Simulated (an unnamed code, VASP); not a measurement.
Si in VASP and in the unnamed code

```
Si
1.0
     0.00000    2.71058    2.71058
     2.71058    0.00000    2.71058
     2.71058    2.71058    0.00000
Si
2
Direct
  0.50000 0.50000 0.50000
  0.75000 0.75000 0.75000
```

Alike in both runs: task relaxation of cell and atoms; functional PBE; dispersion D3(BJ); k mesh 12 × 12 × 12; occupations gaussian, width 0.02 eV; no spin polarisation.

```csv
,VASP,unnamed code
version,VASP 6.6.1,unnamed code
potentials or method,"VASP PAW PBE potentials, release 64 (Si)","scalar-relativistic, plane waves, PAW"
plane-wave cutoff (eV),600,420
valence electrons in the cell,8,8
```

|  | VASP | unnamed code | unnamed code less VASP |
| --- | --- | --- | --- |
| gap on the k mesh at the Fermi level, each at its own relaxed structure (eV) | 0.56 | 0.56 | 0.000 |
| relaxed volume (Å³/atom) | 19.90 | 19.92 | +0.020 |
| relaxed cell length with the largest relative difference (Å) | 3.832 | 3.833 | +0.0012 |

A k mesh can miss the band edges. As with any semilocal functional, this PBE gap is likely too small.

Cost of the runs:

- unnamed code: 2.9 s of wall time on 1 thread of an Arm Neoverse V2, started by `dft run input.yaml --threads 1 --pin off --max-ram 3072MiB --backend cpu --events-out ev --progress --plain --runs-dir out`.

Each run was timed once on a shared host, so it is rough. The unnamed code's time covers its whole relaxation, of 2 steps. The unnamed code was a development build. These times show the scale of the cost.
